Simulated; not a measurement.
**InBi**

The computed numbers are results of PBE with spin–orbit coupling (two-component spinors) in a plane-wave PAW code at 420 eV, 8×8×8 k-mesh, Gaussian smearing of 0.05 eV. The datasets are the program's generated set soft_2.

```xyz
4
Lattice="5.0529 0.0000 0.0000 0.0000 5.0529 0.0000 0.0000 0.0000 5.0441" Properties=species:S:1:pos:R:3 pbc="T T T"
In    0.0000    0.0000    0.0000
In    2.5265    2.5265    0.0000
Bi    0.0000    2.5265    1.9269
Bi    2.5265    0.0000    3.1172
```

The chain of runs began from a cell as deposited in COD, expanded in volume. Of that entry: the entry's cell lengths or inner coordinates differ somewhat from later room-temperature determinations.

The run above is the reference. The same cell was run again with other input settings; several of them aren't fit for production, so the rows show the settings' effect and aren't properties of the material.

| keys changed | outcome | ΔE (meV/atom) | P (GPa) | gap on the mesh (eV) | cell moment (μB) | largest force component (eV/Å) | SCF iterations | rough core-seconds | new warnings |
| --- | --- | --- | --- | --- | --- | --- | --- | --- | --- |
| none (reference) | converged | 0.0 | 0.0 | metal | 0.00 (no moment typed) | 0.002 | – | – | – |
| basis.ecutwfc: 420 → "400 eV" | converged | 0.4 | 0.0 | metal | 0.00 (no moment typed) | 0.002 | 8 | 90 | cutoff below recommended |
| scf.mixing.algorithm: "msr1"; scf.mixing.beta: 0.1; scf.mixing.ndim: 8 | converged | 0.0 | 0.0 | metal | 0.00 (no moment typed) | 0.002 | 8 | 140 | – |
| scf.initial_density.chi_scale: 0.0 | converged | 0.0 | 0.0 | metal | 0.00 (no moment typed) | 0.002 | 8 | 90 | – |

These changes also left energy (to 0.1 meV/atom), pressure, gap, moment and forces as in the reference: accuracy: "low".

ΔE is the energy with the smearing extrapolated to zero. It is left out where the change alters the Hamiltonian or the spin treatment. The varied runs start from atomic densities (corrected by the program's trained start where that serves), with the default search for lower states unless a row changes it.

(1) What happens with these changes: hamiltonian.xc: "pbe" → "lda"; basis.ecutrho_ratio: 4 → 9?

(2) What happens with these changes: scf.algorithm: "density_mixing"; hamiltonian.dispersion: "d4"?

Answers:

(1) outcome converged, P (GPa) -3.6, gap on the mesh (eV) metal, cell moment (μB) 0.00 (no moment typed), largest force component (eV/Å) 0.217, SCF iterations 8, rough core-seconds 170.

(2) outcome converged, P (GPa) -2.0, gap on the mesh (eV) metal, cell moment (μB) 0.00 (no moment typed), largest force component (eV/Å) 0.015, SCF iterations 8, rough core-seconds 100.

Changing scf.initial_density.chi_scale only steers the path to self-consistency, so the energy stays within 0.5 meV/atom.

The pair part of a dispersion correction pulls inward (a three-body part mostly pushes out), and in metals and ionic crystals with large ions it often overbinds.

1 further run (cut off, refused for memory, with changed atoms or starts, or in doubt) is left out. The relaxed cell is 8 % larger in volume than the cell of this structure in the Crystallography Open Database (29.88 Å³/atom, 1963).

Hardware used for the timed runs behind this: 4 threads of Intel Xeon Platinum 8259CL (Skylake/Cascade Lake). The hosts were shared with other jobs. The program was a development build.
